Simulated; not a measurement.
Computed properties of CsBr

```
CELL_PARAMETERS angstrom
0.00000 3.66104 3.66104
3.66104 0.00000 3.66104
3.66104 3.66104 0.00000
ATOMIC_POSITIONS crystal
Cs 0.00000 0.00000 0.00000
Br 0.50000 0.50000 0.50000
```

Atom numbers follow the list: Cs1, Br2.

Structure from Materials Project entry mp-571222 (possibly hypothetical), not relaxed further.

No spin–orbit coupling, which matters for the heavy atoms here.

Levels of theory: DFT, PBEsol, all-electron LAPW, scalar-relativistic; DFT, PBEsol, PAW with the program's default frozen-core files, scalar-relativistic.

For LAPW: a Γ-centred 6×6×6 k mesh, Fermi–Dirac smearing of 0.02 eV, basis error target 0.5 meV/atom, no spin polarisation. PAW takes a cutoff of 420 eV at this cell (files made with PBE, cores remade for this functional). The runs share mesh, smearing and spin set-up. Values come from LAPW unless marked.

| Quantity | Value |
| --- | --- |
| Pressure at this cell | -5.7 kbar |
| Band gap | 4.22 eV, direct at Γ |
| Löwdin charges (with 0.07 e of the cell spilling out of the atomic basis, so their sizes and signs hang on that basis) | Cs1 0.78, Br2 -0.72 e |
| Bader charges (from the PAW run) | Cs1 +0.82, Br2 -0.82 e |
| Volume per atom | 49.07 Å³ |

Run times: of two timed runs behind this (inputs of 2 atoms), the shorter took 7.7 s of wall time and the longer 10 s, on one thread (processor not recorded). The program was a development build.
